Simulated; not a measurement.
# TaN: largest V_zz and pressure against volume scale

Periodic Kohn-Sham DFT of a crystal at fixed atoms, scaled to volume_scale times the given cell; pressure positive in compression, energy less spherical unpolarised free atoms, largest_vzz the field gradient of largest size among the nuclei. The results are calculated, by an electronic-structure code.

The cell before it is scaled or strained (space group P-62m, No. 189):
```
TaN
1.0
      5.1960     0.0000     0.0000
     -2.5980     4.4999     0.0000
      0.0000     0.0000     2.9110
Ta N
3 3
Direct
  0.33333 0.66667 0.50000
  0.66667 0.33333 0.50000
  0.00000 0.00000 0.00000
  0.39285 0.00000 0.00000
  0.60715 0.60715 0.00000
  0.00000 0.39285 0.00000
```

Settings of every row: method all-electron PAW; functional PBE; relativity scalar; k mesh 6x6x9; filling fermi-dirac; smearing width 0.01 eV; nucleus gaussian.

Atom start moment: 0 on all atoms.

Limits: field gradient without spin-orbit coupling on heavy atoms; no gap: field gradients move with the k mesh; no spin-orbit coupling on heavy atoms.

| row | volume scale | V (Å³/atom) | largest V_zz (1e21 V/m^2) | pressure (GPa) |
| --- | --- | --- | --- | --- |
| 1 | 0.94 | 10.663 | -19.937 | 28.271 |
| 2 | 0.96 | 10.89 | -19.255 | 19.695 |
| 3 | 0.98 | 11.117 | -18.622 | 11.965 |
| 4 | 0.99 | 11.23 | -18.314 | 8.389 |
| 5 | 1 | 11.344 | -18.014 | 4.994 |
| 6 | 1.01 | 11.457 | -17.722 | 1.77 |
| 7 | 1.02 | 11.571 | -17.436 | -1.291 |
| 8 | 1.04 | 11.798 | ? | ? |
| 9 | 1.06 | 12.025 | -16.356 | -12.07 |

Question: what largest V_zz and pressure should row 8 give?

Worked fit of largest V_zz. Take t = volume scale − 0.99. The shown rows have t = -0.05, -0.03, -0.01, 0, 0.01, 0.02, 0.03, 0.07. Least squares give largest V_zz = −18.3148 + 30.509 × t − 36.53 × t² 1e21 V/m^2; a straight line predicts inner rows, each left out in turn, worse (root mean square 0.039 against 0.0051 1e21 V/m^2). The rows lie off it by -0.005, 0.008, 0.002, 0.001, -0.001, -0.003, -0.004, 0.002 (root mean square 0.0039 1e21 V/m^2). The withheld row has t = 0.05, so the fit gives −18.3148 + 30.509 × (0.05) − 36.53 × (0.05)² = -16.881 1e21 V/m^2.

The calculation gave -16.884 1e21 V/m^2. The fit lies 0.003 1e21 V/m^2 (0.084 % of the column's range) above it; its largest miss of a shown row is 0.008 1e21 V/m^2.

Worked fit of pressure. Take u = (V_r/V)^(2/3) − 1 with V_r = 11.287 Å³ an atom, which is twice the finite (Eulerian) strain; such expansions in the strain, on which the Birch-Murnaghan equation of state is built, carry the rest volume and the bulk modulus. The shown rows have u = 0.03864, 0.02416, 0.01017, 0.00338, -0.00335, -0.00992, -0.01643, -0.04135. Least squares give pressure = 6.671 + 506.476 × u + 1325.21 × u² + 899 × u³ GPa; a parabola predicts inner rows, each left out in turn, worse (root mean square 0.016 against 0.0086 GPa). The rows lie off it by -0.001, 0.001, 0.005, -0.009, 0.005, -0.006, 0.006, -0.001 (root mean square 0.0051 GPa). The pressure vanishes at u = -0.0137, or V = 11.52 Å³ an atom, and there the bulk modulus at fixed shape and fractions is B = −V dP/dV = (2/3)(1 + u) dP/du = 310 GPa. Letting shape and atoms relax would as a rule lower it, by much in layered, chain or molecular crystals. The withheld row has u = -0.02909, so the fit gives 6.671 + 506.476 × (-0.02909) + 1325.21 × (-0.02909)² + 899 × (-0.02909)³ = -6.963 GPa.

The calculation gave -6.959 GPa. The fit lies 0.004 GPa (0.0099 % of the column's range) below it; its largest miss of a shown row is 0.009 GPa.

Time and hardware: 9 timed runs behind this (inputs of 6 atoms) took 39 s to 2.8 min of wall time each (median 67 s), on 2 threads of Arm Neoverse V1 or Intel Xeon 6975P-C (Granite Rapids). Launch command: `dft run input.yaml --threads 2 --pin off --max-ram 6144MiB --backend cpu --events-out ev --progress --plain --runs-dir out`. The hosts were shared with other jobs. The program was a development build.
